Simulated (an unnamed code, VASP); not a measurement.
HfB in VASP and in the unnamed code

```
Hf B
1.0
     0.00000    2.39348    2.39348
     2.39348    0.00000    2.39348
     2.39348    2.39348    0.00000
Hf B
1 1
Direct
  0.50000 0.50000 0.50000
  0.00000 0.00000 0.00000
```

Alike in both runs: task relaxation of cell and atoms; functional PBEsol; k mesh 16 × 16 × 16; occupations gaussian, width 0.1 eV; no spin polarisation.

|  | VASP | unnamed code |
| --- | --- | --- |
| version | VASP 6.6.1 | unnamed code |
| potentials or method | VASP PAW PBE potentials, release 64 (Hf_pv, B) | scalar-relativistic, plane waves, PAW |
| plane-wave cutoff (eV) | 600 | 420 |
| valence electrons in the cell | 13 | 29 |

|  | VASP | unnamed code | unnamed code less VASP |
| --- | --- | --- | --- |
| gap on the k mesh at the Fermi level, each at its own relaxed structure (eV) | none | none | - |
| relaxed volume (Å³/atom) | 13.74 | 13.72 | -0.024 |
| relaxed cell length with the largest relative difference (Å) | 3.388 | 3.386 | -0.0020 |

A gap of «none» marks a metal or a gap that the smearing closes. The two sets of potentials don't hold the same shells in valence.

Caveats: the PAW data sets were made with another functional, which shifts forces and pressure a little (VASP). The runs have no spin-orbit coupling, so splittings on Hf are missing.

Cost of the runs:

|  | VASP | unnamed code |
| --- | --- | --- |
| wall time | not given | 11 s |
| run on | 1 core | 1 thread |
| processor | Intel Xeon Platinum 8375C (Ice Lake) | Arm Neoverse V2 |
| launch command | `mpirun -np 1 vasp_std > vasp.out` | `dft run input.yaml --threads 1 --pin off --max-ram 2560MiB --backend cpu --events-out ev --progress --plain --runs-dir out` |

Each run was timed once on a shared host, so it is rough. The unnamed code's time covers its whole relaxation, of 3 steps. The unnamed code was a development build.
